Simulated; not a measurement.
**What DFT gives for SBr**

```
Br S
1.0
   -13.42539    0.00000    0.00000
     0.00000   -3.37774    2.60994
     0.00000    3.37774    2.60994
Br S
4 4
Direct
  0.83814 0.94333 0.05667
  0.16186 0.05667 0.94333
  0.66186 0.44333 0.55667
  0.33814 0.55667 0.44333
  0.95320 0.19030 0.40870
  0.04680 0.40870 0.19030
  0.54680 0.69030 0.90870
  0.45320 0.90870 0.69030
```

Level: PBE, no spin polarisation; 420 eV; 2×6×6 Γ-centred mesh; fermi-dirac occupations (width 0.0187 eV); the program, fixed geometry.

Task: What is the band gap?

Result: The gap is 2.18 eV, indirect (the least direct gap found is 2.28 eV).

Task: Which atom feels the largest force, and which way?

Result: The largest is on Br3 (and as large on other atoms): 0.70 eV/Å, components (-0.54, -0.03, -0.43). It makes 170° with the line to a nearest neighbour, S7 at 2.23 Å, pointing away from it.

Task: Is it stable against the elements?

Result: -0.01 eV an atom against the elements' usual phases (free molecules for gases, crystals otherwise, with no correction for O₂ or N₂), too near zero to call. Relaxing would lower it.

Task: Is the cell too large or too small?

Result: The pressure is 3.0 GPa (compression positive), so with the atoms held at these fractions the cell would first expand. The principal stresses 2.0, 3.0, 4.2 GPa differ, so its shape would change too.

Task: Which element gives electrons and which takes them?

Result: Bader charges in e: S +0.11, Br -0.11. In the mean S gives up most and Br takes most.

Origin: a database entry at a rescaled volume.

It took 100 s on 1 thread of Arm Neoverse V2, on a shared host, peak memory 0.6 GiB, starting from a saved density. The time holds forces, stress, Bader, DOS, bands, ELF.
